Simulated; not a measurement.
Crystal: Ta2CN.

```
CELL_PARAMETERS angstrom
3.14677 0.00000 0.00000
0.00000 3.14677 0.00000
0.00000 0.00000 4.45770
ATOMIC_POSITIONS crystal
Ta 0.50000 0.50000 0.50000
Ta 0.00000 0.00000 0.00000
N 0.50000 0.50000 0.00000
C 0.00000 0.00000 0.50000
```

The cell comes from a database or a generator and needn't be the stable form of this composition.

```yaml
Program: an electronic-structure code
Task: relaxation of cell and atoms
Functional: PBEsol
Potentials_or_basis: built-in PAW
Cutoff: "420 eV (not typed: the program's choice for these potentials)"
k_mesh: 8 × 8 × 6
Occupations: fermi-dirac, width 0.05 eV
Spin: no spin polarisation
```

At the start: volume 11.04 Å³/atom.

How do energy, volume and symmetry change on relaxing?

It ends after 7 steps and the volume is 10.70 Å³/atom (-3.1 %); space group P4/mmm (No. 123, to 0.05 Å).

The path:
| step | energy change (eV) | largest force (eV/Å) | volume (Å³) |
| --- | --- | --- | --- |
| 1 | 0.0000 | 0.0000 | 44.14 |
| 2 | -0.0332 | 0.0000 | 42.04 |
| 3 | -0.0468 | 0.0000 | 42.85 |
| 4 | -0.0469 | 0.0000 | 42.81 |
| 5 | -0.0439 | 0.0000 | 42.81 |
| 6 | -0.0440 | 0.0000 | 42.79 |
| 7 | -0.0439 | 0.0000 | 42.79 |

Final structure:
```yaml
crystal:
  lattice:
    - [3.11522, 0.00000, 0.00000]
    - [0.00000, 3.11522, 0.00000]
    - [0.00000, 0.00000, 4.40963]
  atoms:
    - { symbol: Ta, position: [0.50000, 0.50000, 0.50000] }
    - { symbol: Ta, position: [0.00000, 0.00000, 0.00000] }
    - { symbol: N, position: [0.50000, 0.50000, 0.00000] }
    - { symbol: C, position: [0.00000, 0.00000, 0.50000] }
```

Caveat: the plane-wave basis is chosen anew once the cell has moved, so the energies of steps on either side of that aren't comparable; the pressure holds a Pulay correction of +0.4 GPa for the finite cutoff; the PAW data sets come from PBE, with cores solved anew for the run's functional, which leaves a small shift of forces and pressure.

Timing: the PBEsol cell relaxation behind this (4 atoms in its input) took 40 s on 2 threads of Intel Xeon at 2.5 GHz (Skylake/Cascade Lake), with a peak memory of 0.4 GiB. Command: `dft run input.yaml --threads 2 --pin off --max-ram 5632MiB --backend cpu --events-out ev --progress --plain --runs-dir out`. The host was shared with other jobs. The program was a development build.
